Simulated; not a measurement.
NbGa3, DFT, LDA, all-electron PAW with datasets made for the crystal, scalar-relativistic, run on 1 thread of Arm Neoverse V1 on a shared host.

The cell comes from COD entry 8107412, which wasn't checked; take it as a given geometry. The listed cell was then made from it by scaling, straining or moving an atom.

Command: `dft run input.yaml --threads 1 --pin off --max-ram 4096MiB --backend cpu --events-out ev --progress --plain --runs-dir out`

```yaml
crystal:
  lattice:
    - [-1.85857, 1.85857, 4.35245]
    - [1.85857, -1.85857, 4.35245]
    - [1.85857, 1.85857, -4.35245]
  atoms:
    - { symbol: Nb, position: [0.0, 0.0, 0.0] }
    - { symbol: Ga, position: [0.5, 0.5, 0.0] }
    - { symbol: Ga, position: [0.75, 0.25, 0.5] }
    - { symbol: Ga, position: [0.25, 0.75, 0.5] }
kpoints:
  mp_grid: { grid: [14, 14, 14] }
scf:
  occupations: { method: fermi_dirac, width: 0.05 }
hamiltonian:
  xc: lda
  pseudopotentials: { kind: all_electron, datasets: crystal }
output:
  forces: true
  stress: true
  eigenvalues: true
  efg: { contact_densities: true }
```

Problem. How large is the problem that the program sets up?

Solution. 244 irreducible k-points, 607 plane waves at Γ, 32 bands.

Problem. Estimate the wall time and the peak memory.

Solution. 110 s of wall time for 13 SCF iterations, with a peak of 1.4 GiB. Times on shared machines scatter by tens of per cent.

Problem. And the same cell and mesh by PAW with the default files, asked for forces, stress, eigenvalues, efg, on the same hardware?

Solution. 28 s, peak memory 0.62 GiB.
